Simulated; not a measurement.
**Ionic part of the dielectric constant of SnF4, mode by mode**

Method: DFT PBE, scalar-relativistic, plane waves, PAW. Plane waves to 420 eV; Γ-centred k mesh 8×8×8; fixed occupations. No spin polarisation. Phonons by linear response, acoustic sum rule imposed.

Space group I4/mmm (No. 139), tetragonal, a = 4.161 Å, c = 8.790 Å. Sn has 2 F at 1.90 Å and 4 F at 2.08 Å; F on a site of symmetry 4mm has 1 Sn at 1.90 Å; around F on a site of symmetry mmm lie 2 Sn at 2.08 Å.

It was relaxed at this level from a cell as deposited in COD. Spin–orbit coupling is left out, which matters for heavy elements. No dispersion correction is applied, so modes and constants that involve weak contacts between layers, chains or molecules come out too soft.

The primitive cell has V = 76.09 Å³ and ε∞,yy = 2.349. Each polar mode adds Δε = (4.92064×10⁷/V)·S/ν² along y, with S its oscillator strength in e²/amu, ν in cm⁻¹ and V in Å³.

**Question.** From these modes, find each Δε and ε0,yy.
| ν (cm⁻¹) | S_yy (e²/amu) |
| --- | --- |
| 117.68 | 0.03233 |
| 148.75 | 0.175 |
| 470.64 | 0.3173 |

**Answer.**
```json
{"ν (cm⁻¹)": "117.68", "Δε": "1.51"}
{"ν (cm⁻¹)": "148.75", "Δε": "5.11"}
{"ν (cm⁻¹)": "470.64", "Δε": "0.93"}
```

The sum is 7.55, so ε0,yy = 9.90; the run's tensor has 9.90.

**Question.** Where do the longitudinal modes lie for a wave vector along y?

**Answer.** At 122.24, 241.29, 573.33 cm⁻¹. The Lyddane–Sachs–Teller product Π(ν_LO/ν_TO)² = 4.21 agrees with ε0/ε∞ = 4.21.

The PBE phonon run behind this needed 14 min on one thread of Arm Neoverse V2, with a peak memory of 1.8 GiB. Command: `dft run input.yaml --threads 1 --pin off --max-ram 2560MiB --backend cpu --events-out ev --progress --plain --runs-dir out`. The host was shared, and the program was a development build.
